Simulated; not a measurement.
CrAgO2 under changes of volume

One of the cells (11.903 Å³/atom); the others are scaled copies at fixed shape and fractional positions:

```
Ag Cr O
1.0
     1.49250    0.86170    6.17000
    -1.49250    0.86170    6.17000
     0.00000   -1.72339    6.17000
Ag Cr O
1 1 2
Direct
  0.00000 0.00000 0.00000
  0.50000 0.50000 0.50000
  0.88810 0.88810 0.88810
  0.11190 0.11190 0.11190
```

```yaml
Program: an electronic-structure code
Functional: PBEsol
Potentials_or_basis: all-electron LAPW, scalar-relativistic
Cutoff: 403 eV (chosen from the basis error)
Basis_error_allowed: 0.001 eV/atom
k_mesh: 10 × 10 × 10
Occupations: fermi-dirac, width 0.05 eV
Spin: collinear spin, ferromagnetic start
Starting_moments: "[0.0, 3.0, 0.0, 0.0] μB"
```

```csv
volume (Å³/atom),energy over the lowest point (meV/atom),pressure (GPa),largest force (eV/Å)
11.189,12.01,8.4,0.420
11.427,2.92,4.0,0.509
11.665,0.00,0.0,0.592
11.903,?,?,?
12.141,10.03,-6.5,0.741
12.379,21.83,-9.3,0.807
12.617,37.50,-11.7,0.868
```

**Question.** What does the run at 11.903 Å³/atom give?

**Answer.** Energy over the lowest point 2.57 meV/atom; pressure -3.4 GPa; largest force 0.669 eV/Å.

Worked out: A Birch-Murnaghan fit of order 3 (a polynomial in V^(-2/3)) to the other rows has its minimum at 11.67 Å³/atom with B0 = V·E''(V) = 181 GPa and B' = 4.7 at fixed shape and positions, which overstates the stiffness. It gives 2.57 meV/atom at 11.903 Å³/atom, against the run's 2.57, and -dE/dV = -3.4 GPa, against -3.4.

Energies are extrapolated to zero smearing.

Caveats: a cell with one magnetic atom can't hold antiferromagnetic order, which such compounds often take.

Timing: 7 timed runs behind this (PBEsol single point; inputs of 4 atoms) took 58 to 64 s of wall time each (median 60 s), on 4 threads of Arm Neoverse V2. Launch command: `dft run input.yaml --threads 4 --pin off --max-ram 12288MiB --backend cpu --events-out ev --progress --plain --runs-dir out`. The hosts were shared, so the times are rough. The program was a development build.
